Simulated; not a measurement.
# LaAlGe (I4_1md): response to moved atoms and strain, part 2 of 2

Aim: move atoms of LaAlGe (I4_1md) or strain its cell, and read the forces, the stress and the rise in energy.

DFT PBE with spin–orbit coupling, plane waves, PAW.

### Step 3. Strain e1 = +0.03, atoms carried along

File input.yaml:

```yaml
crystal:
  lattice:
    - [-2.2518239896, 2.1862368831, 7.429803656]
    - [2.2518239896, -2.1862368831, 7.429803656]
    - [2.2518239896, 2.1862368831, -7.429803656]
  atoms:
    - { symbol: La, position: [0.7493983397, 0.7493983397, 0.0] }
    - { symbol: La, position: [0.4993983397, -0.0006016603, 0.5] }
    - { symbol: Al, position: [0.3328623739, 0.3328623739, 0.0] }
    - { symbol: Al, position: [0.0828623739, 0.5828623739, 0.5] }
    - { symbol: Ge, position: [0.1660392863, 0.1660392863, 0.0] }
    - { symbol: Ge, position: [0.9160392863, 0.4160392863, 0.5] }
basis:
  ecutwfc: 420
  ecutrho_ratio: 4
kpoints:
  mp_grid: { grid: [10, 10, 10] }
hamiltonian:
  xc: pbe
scf:
  occupations: { method: gaussian, width: 0.05 }
output:
  forces: true
  stress: true
  eigenvalues: true
  populations: true
  hubbard: { sites: [{ species: La, l: f }] }
magnetization:
  noncollinear: true
  spin_orbit: true
```

Started as:

```console
dft run input.yaml --threads 4 --pin off --max-ram 7168MiB --backend cpu --events-out ev --progress --plain --runs-dir out
```

Standard output:

```text
Warning: RAYON_NUM_THREADS=4 ignored (pool sized by the plan → 4); use --threads N
basis.fft_grid_basis auto: the FFT boxes are laid along the combinations [[1, 0, 1], [0, 1, 1], [0, 0, 1]] of the cell's own vectors, 4.372, 4.504 and 8.066 Å long. The dense box has 30×32×54 points. Along the cell's own vectors, as sized, it would have 54×54×54, 3.04 times as many. Of the 4 symmetry operations that the crystal satisfies within crystal.symmetry.tolerance (time reversal apart; of a slab, those that keep its plane) the dense box along the cell's own vectors carries 4, and the one as laid loses 3 of those. basis.fft_grid_basis: typed keeps the cell's own vectors: state it where this run's energies or levels are differenced outside the engine with another run's, or held beside a run that keeps those vectors.
La: projections on atomic orbitals take those of the free atom [Kr 4d10] 4f0 5s2 5p6 5d1 6s2, of charge +0.00 (hamiltonian.pseudopotentials.projection_atoms); the dataset's partial waves leave at most 8.5e-6 of an orbital's norm unspanned inside its sphere
Engine: dft, x86_64-unknown-linux-gnu
Pseudopotentials: kind: paw_fr
Pseudopotential: La, paw_fr, valence charge 11, recommended cutoff 420 eV (normal), La.paw#standard-fr
Pseudopotential: Al, paw_fr, valence charge 3, recommended cutoff 420 eV (normal), Al.paw#standard-fr
Pseudopotential: Ge, paw_fr, valence charge 14, recommended cutoff 420 eV (normal), Ge.paw#standard-fr
Functional definition: PBE
  parameter kappa = 0.804
  parameter beta = 0.06672455060314922
  exchange = pbe_x(kappa = kappa, mu = beta*pi^2/3)
  correlation = pbe_c(beta = beta)
non-collinear run that drives no moment, with spin-orbit: no starting moment large enough to seed its density (crystal.atoms[].spin), no starting occupations that ask for one, no magnetisation constraint and no magnetic field, so the semilocal B_xc is pinned to zero
Crystal: 6 atoms, lattice volume = 146.308 Å³
Basis set: ecut = 420 eV, 2869 PW (Γ), FFT grids on a1+a3, a2+a3, a3, exchange–correlation on 60×64×108 points (8 copies of the dense FFT grid, shifted against one another)
Bands: 68, of which v1, the nominal top of the filled ones, is band 56 counted from 1 (55 counted from 0)
Symmetry: 4 space group operations + 4 with time reversal
Magnetic group: BNS 44.230 (UNI 328), of the structure as read, at distance tolerance 5.3e-5 Å
k-points: 171 of 1000 (time reversal used)
Projection manifold: j_resolved (fully-relativistic pseudo-atomic orbitals)
Non-local potential: La, projectors of the file, l = 0: 3, l = 1: 4, l = 2: 4, l = 3: 6
Non-local potential: Al, projectors of the file, l = 0: 2, l = 1: 4, l = 2: 2
Non-local potential: Ge, projectors of the file, l = 0: 2, l = 1: 4, l = 2: 6, l = 3: 2
PAW form: soft (Blöchl's): semilocal exchange-correlation on the pseudo side does not see the compensation charge
PAW one-centre angular grid: La, 590 points (default); XC on 64 Gauss nodes
PAW one-centre angular grid: Al, 110 points (default); XC on 64 Gauss nodes
PAW one-centre angular grid: Ge, 590 points (default); XC on 64 Gauss nodes
Initial density: superposition of atomic densities (chi_scale 0.1, normalization cell, long waves kept (reshape's long-wave potential 0.00 eV rms))
Initial wavefunctions: pseudopotential atomic-orbital guess
Functional: x = pbe(κ = 0.804, μ = 0.2195149727645171), c = pbe(β = 0.06672455060314922)
SCF iter   1: F=—  HF=-22181.365144 eV  |F-HF|=—  |Δ(HF+E_count)|=         —  Δρ=3.64e-2  dr2=3.37e0  dr2_m=0.00e0 (ungated)  ethr=3.10e-3  |M|=0.00e0 ∫|m|=0.00e0 μB  |m|>n=0.0e0 m-floor=0.0e0 τ_xc=0.0e0  β_m=0.30  ⟨swp⟩=6.0  Hψ=65965  notcnv=0
preconditioner: auto → Kerker (q_TF=auto, 2.325 Å⁻¹)  [metal: Δε(μ)=0.014 eV  Ē_g=14.242 eV  σ=0.050 eV  W_gap=0.16  n_scr=32 (ndim 8)  ℏωp=22.1 eV  f_vac=0.000  D(μ)=0.88/eV (n_scr^D=2)]
spin=Noncollinear: Kerker preconditioning applied to the charge; magnetization (m_x, m_y, m_z) channels mix plain (no charge-response kernel on spin).
SCF iter   2: F=—  HF=-22180.730856 eV  |F-HF|=—  |Δ(HF+E_count)|=   6.34e-1  Δρ=2.52e-2  dr2=1.57e0  dr2_m=0.00e0 (ungated)  ethr=3.10e-3  |M|=0.00e0 ∫|m|=0.00e0 μB  |m|>n=0.0e0 m-floor=0.0e0 τ_xc=0.0e0  β_m=0.53  ⟨swp⟩=3.0  Hψ=24268  notcnv=0  defer=1094
SCF iter   3: F=—  HF=-22180.273839 eV  |F-HF|=—  |Δ(HF+E_count)|=   4.57e-1  Δρ=8.65e-3  dr2=1.53e-1  dr2_m=0.00e0 (ungated)  ethr=2.80e-3  |M|=0.00e0 ∫|m|=0.00e0 μB  |m|>n=0.0e0 m-floor=0.0e0 τ_xc=0.0e0  β_m=0.57  ⟨swp⟩=3.2  Hψ=15870  notcnv=0  defer=1094
SCF iter   4: F=—  HF=-22180.237031 eV  |F-HF|=—  |Δ(HF+E_count)|=   3.68e-2  Δρ=2.10e-3  dr2=1.05e-2  dr2_m=0.00e0 (ungated)  ethr=2.73e-4  |M|=0.00e0 ∫|m|=0.00e0 μB  |m|>n=0.0e0 m-floor=0.0e0 τ_xc=0.0e0  β_m=0.78  ⟨swp⟩=3.3  Hψ=24267  notcnv=0  defer=1112
SCF iter   5: F=—  HF=-22180.235169 eV  |F-HF|=—  |Δ(HF+E_count)|=   1.86e-3  Δρ=4.88e-4  dr2=6.38e-4  dr2_m=0.00e0 (ungated)  ethr=1.87e-5  |M|=0.00e0 ∫|m|=0.00e0 μB  |m|>n=0.0e0 m-floor=0.0e0 τ_xc=0.0e0  β_m=0.85  ⟨swp⟩=2.3  Hψ=15095  notcnv=0  defer=1112
SCF iter   6: F=—  HF=-22180.234966 eV  |F-HF|=—  |Δ(HF+E_count)|=   2.03e-4  Δρ=1.37e-4  dr2=6.05e-5  dr2_m=0.00e0 (ungated)  ethr=1.14e-6  |M|=0.00e0 ∫|m|=0.00e0 μB  |m|>n=0.0e0 m-floor=0.0e0 τ_xc=0.0e0  β_m=0.93  ⟨swp⟩=2.0  Hψ=19417  notcnv=0  defer=1112
SCF iter   7: F=—  HF=-22180.234912 eV  |F-HF|=—  |Δ(HF+E_count)|=   5.33e-5  Δρ=4.68e-5  dr2=6.58e-6  dr2_m=0.00e0 (ungated)  ethr=1.08e-7  |M|=0.00e0 ∫|m|=0.00e0 μB  |m|>n=0.0e0 m-floor=0.0e0 τ_xc=0.0e0  β_m=0.92  ⟨swp⟩=2.0  Hψ=20837  notcnv=0  defer=1112
SCF iter   8: F=—  HF=-22180.234911 eV  |F-HF|=—  |Δ(HF+E_count)|=   1.45e-6  Δρ=2.92e-5  dr2=1.29e-6  dr2_m=0.00e0 (ungated)  ethr=1.17e-8  |M|=0.00e0 ∫|m|=0.00e0 μB  |m|>n=0.0e0 m-floor=0.0e0 τ_xc=0.0e0  β_m=0.77  ⟨swp⟩=2.5  Hψ=20276  notcnv=0  defer=1112
SCF iter   9: F=—  HF=-22180.234910 eV  |F-HF|=—  |Δ(HF+E_count)|=   1.25e-6  Δρ=9.01e-6  dr2=1.89e-7  dr2_m=0.00e0 (ungated)  ethr=2.31e-9  |M|=0.00e0 ∫|m|=0.00e0 μB  |m|>n=0.0e0 m-floor=0.0e0 τ_xc=0.0e0  β_m=0.89  ⟨swp⟩=3.0  Hψ=21758  notcnv=0  defer=1112
SCF iter  10: F=-22180.234910 eV  HF=-22180.234910 eV  |F-HF|=2.24e-9  |Δ(HF+E_count)|=   2.96e-8  Δρ=1.91e-6  dr2=8.85e-9  dr2_m=0.00e0 (ungated)  ethr=1.79e-10  |M|=0.00e0 ∫|m|=0.00e0 μB  |m|>n=0.0e0 m-floor=0.0e0 τ_xc=0.0e0  ⟨swp⟩=17.5  Hψ=64680  notcnv=0
SCF 1 converged in 10 iterations: F = -22180.234910 eV  dr2 = 8.85e-9
SCF converged after 10 iterations
Magnetization: |M| = 0.0000 μB,  M = (+0.0000, +0.0000, +0.0000) μB
Absolute magnetization: 0.0000 μB (∫|m|)
  site 0: m = (+0.0000, +0.0000, +0.0000) μB, |m| = 0.0000 μB  (R = 1.36 Å)
  site 1: m = (+0.0000, +0.0000, +0.0000) μB, |m| = 0.0000 μB  (R = 1.36 Å)
  site 2: m = (+0.0000, +0.0000, +0.0000) μB, |m| = 0.0000 μB  (R = 1.02 Å)
  site 3: m = (+0.0000, +0.0000, +0.0000) μB, |m| = 0.0000 μB  (R = 1.02 Å)
  site 4: m = (+0.0000, +0.0000, +0.0000) μB, |m| = 0.0000 μB  (R = 1.02 Å)
  site 5: m = (+0.0000, +0.0000, +0.0000) μB, |m| = 0.0000 μB  (R = 1.02 Å)
Free energy (F): -22180.234910 eV
Harris-Foulkes:  -22180.234910 eV  (|F-HF|=2.24e-9)
Internal energy: -22180.233193 eV  (E = F + TS)
E sigma→0 (E₀):  -22180.234052 eV
Entropy (-TS):   -0.001716 eV (-0.286 meV/atom)
Fermi energy:    10.046429 eV
--- Per-component energies (eV) ---
  E_band       = -331.074252
  E_kinetic    = 650.396761
  E_local      = -5872.195327  (includes V_loc(G=0)·N_el)
  E_nonlocal   = 1047.682659
  E_hartree    = 2543.557522
  E_xc         = -508.830202
  E_vxc        = -481.763929  (∫ρ·V_xc dr)
  E_paw        = -15818.313519  (= ΣΔE_a)
  E_vpaw       = -762.308632  (= ΣTr[D̂ρ^β])
  E_aug_tail   = 0.000616  (compensation charges beyond the density's cutoff)
  E_ewald      = -4222.531703
  E_smearing   = -0.001716  (= −TS)
  E_closure    = 0.000000  (closes the sum)
  Σ components = -22180.234910   (vs F -22180.234910, Δ=0.00e0)
--- Forces (eV/Å), atoms counted from 1 ---
  atom   1  La     0.00000000     0.00000000     0.07088235
  atom   2  La     0.00000000     0.00000000     0.02765049
  atom   3  Al     0.00000000     0.00000000    -0.04991283
  atom   4  Al     0.00000000     0.00000000     0.17019979
  atom   5  Ge     0.00000000     0.00000000    -0.21850307
  atom   6  Ge     0.00000000     0.00000000    -0.00032195
  max |Σ_I F_I| component: 5.22e-6 eV/Å
--- Stress (GPa, compression-positive) ---
       -3.011621       0.000000       0.000000
        0.000000      -1.165743       0.000000
        0.000000       0.000000      -1.125714
  P = ⅓ Tr σ = -1.7677 GPa (-17.677 kbar)
--- Band table (eV; the first three rows and the last of 171) ---
  k-point 0: bands = ["-22.6924", "-22.6924", "-22.6616", "-22.6616", "-14.6383", "-14.6383", "-14.5987", "-14.5987", "-14.5950", "-14.5950", "-14.5553", "-14.5553", "-14.0650", "-14.0650", "-14.0262", "-14.0262", "-14.0212", "-14.0212", "-14.0143", "-14.0143", "-13.9841", "-13.9841", "-13.9699", "-13.9699", "-8.1445", "-8.1445", "-8.0418", "-8.0418", "-5.8520", "-5.8520", "-5.6467", "-5.6467", "-5.6249", "-5.6249", "-5.5496", "-5.5496", "-0.1586", "-0.1586", "1.4386", "1.4386", "3.9697", "3.9697", "7.7542", "7.7542", "7.8790", "7.8790", "8.1251", "8.1251", "8.4222", "8.4222", "8.5223", "8.5223", "8.8172", "8.8172", "9.6540", "9.6540", "10.1768", "10.1768", "10.5062", "10.5062", "11.1128", "11.1128", "11.4138", "11.4138", "11.4659", "11.4659", "11.5096", "11.5096"]
  k-point 1: bands = ["-22.6901", "-22.6901", "-22.6603", "-22.6603", "-14.6383", "-14.6381", "-14.5987", "-14.5986", "-14.5950", "-14.5948", "-14.5553", "-14.5552", "-14.0650", "-14.0648", "-14.0264", "-14.0262", "-14.0212", "-14.0210", "-14.0142", "-14.0141", "-13.9842", "-13.9841", "-13.9699", "-13.9698", "-8.1491", "-8.1467", "-8.0547", "-8.0538", "-5.8500", "-5.8416", "-5.6754", "-5.6732", "-5.6573", "-5.6479", "-5.5628", "-5.5571", "-0.0049", "-0.0025", "1.4384", "1.4788", "4.0455", "4.0874", "7.1046", "7.1251", "7.2240", "7.2519", "8.0276", "8.0843", "8.3717", "8.4077", "8.7016", "8.7145", "9.2298", "9.2346", "9.8207", "9.8422", "10.4115", "10.4186", "10.5362", "10.5460", "10.9065", "10.9103", "11.1805", "11.1868", "11.4383", "11.4488", "11.5376", "11.5455"]
  k-point 2: bands = ["-22.6840", "-22.6840", "-22.6570", "-22.6570", "-14.6383", "-14.6380", "-14.5985", "-14.5985", "-14.5950", "-14.5947", "-14.5551", "-14.5550", "-14.0648", "-14.0645", "-14.0266", "-14.0263", "-14.0211", "-14.0208", "-14.0139", "-14.0138", "-13.9845", "-13.9842", "-13.9695", "-13.9694", "-8.1584", "-8.1546", "-8.0860", "-8.0841", "-5.8369", "-5.8211", "-5.7425", "-5.7344", "-5.7236", "-5.7076", "-5.5893", "-5.5821", "0.3686", "0.3763", "1.4612", "1.5101", "4.1880", "4.2359", "6.4375", "6.4436", "6.5214", "6.5591", "7.3721", "7.4072", "8.2873", "8.2938", "8.6604", "8.6752", "9.6607", "9.6830", "10.2382", "10.2510", "10.2672", "10.3209", "10.5357", "10.5529", "10.7266", "10.7418", "10.8237", "10.8274", "11.6194", "11.6432", "11.6857", "11.6879"]
  k-point 170: bands = ["-22.6865", "-22.6865", "-22.6676", "-22.6676", "-14.6383", "-14.6383", "-14.5987", "-14.5987", "-14.5950", "-14.5950", "-14.5553", "-14.5553", "-14.0650", "-14.0650", "-14.0263", "-14.0263", "-14.0211", "-14.0211", "-14.0143", "-14.0143", "-13.9840", "-13.9840", "-13.9699", "-13.9699", "-8.1013", "-8.1013", "-8.0829", "-8.0829", "-5.7287", "-5.7287", "-5.7164", "-5.7164", "-5.6369", "-5.6369", "-5.6098", "-5.6098", "0.4168", "0.4168", "0.5582", "0.5582", "5.6368", "5.6368", "5.7402", "5.7402", "7.7958", "7.7958", "7.9111", "7.9111", "8.4587", "8.4587", "8.6459", "8.6459", "8.7288", "8.7288", "8.7695", "8.7695", "11.0229", "11.0229", "11.0935", "11.0935", "11.2592", "11.2592", "11.3103", "11.3103", "11.7017", "11.7017", "11.7121", "11.7121"]
--- Löwdin populations: 6 sites ---
  site symbol       q [e]
     0     La     10.6793
     1     La     10.6710
     2     Al      2.9911
     3     Al      2.9861
     4     Ge     14.2663
     5     Ge     14.2838
  spilling = 0.002185 (of n_electrons = 56.000000)
--- Occupation matrices: 2 shells (Löwdin-built; ε = 2.00e-2, provisional) ---
  La0 f_4F: site group C2v (mm2)
  La0 f_4F spinor Tr n = 0.1493  λ = 0.007 0.007 0.009 0.009 0.010 0.010 0.010 0.010 0.012 0.012 0.012 0.012 0.014 0.014  [14× z3 0.14 E1/2(1.00)]
  La1 f_4F: site group C2v (mm2)
  La1 f_4F spinor Tr n = 0.1506  λ = 0.007 0.007 0.009 0.009 0.010 0.010 0.011 0.011 0.012 0.012 0.012 0.012 0.014 0.014  [14× z3 0.14 E1/2(1.00)]
  Tr n, λ and their labels are of the run-group-symmetrised matrices; stabiliser: 8 of 8 elements of G0×{1,Θ} (closed), max defect 1.4e-17 at τ = 4.2e-3
```

Run time: 59 s. Hardware: 4 threads of AMD EPYC 9R45 (Zen 5), shared host; peak memory 3.2 GiB.

This gives: volume 24.385 Å³/atom, pressure -1.77 GPa, metallic.

Forces on the atoms, as numbers:

```
atom  x (eV/Å)  y (eV/Å)  z (eV/Å)
 La1     0.000     0.000     0.071
 La2     0.000     0.000     0.028
 Al3     0.000     0.000    -0.050
 Al4     0.000     0.000     0.170
 Ge5     0.000     0.000    -0.219
```

### Step 4. The distortions side by side

What follows sums up all 2 parts.

| change | change of free energy (meV/atom) | largest force (eV/Å) | largest change of stress (GPa) |
| --- | --- | --- | --- |
| atom 4 (Al) moved 0.12 Å along x | 10.42 | 1.056 | 0.42 |
| strain e1 = +0.03, atoms carried along | 6.94 | 0.219 | 3.01 |

Moving atom 4 by 0.12 Å meets a restoring force of 1.051 eV/Å along the move, a force constant of about 8.8 eV/Å². The strain e1 = +0.03 changes that stress component by -3.01 GPa (compression positive), a ratio of 100 GPa; that is a secant over a finite strain with the atoms carried along, not the elastic constant. No change lowers the energy by more than 0.5 meV/atom; other distortions weren't tried.
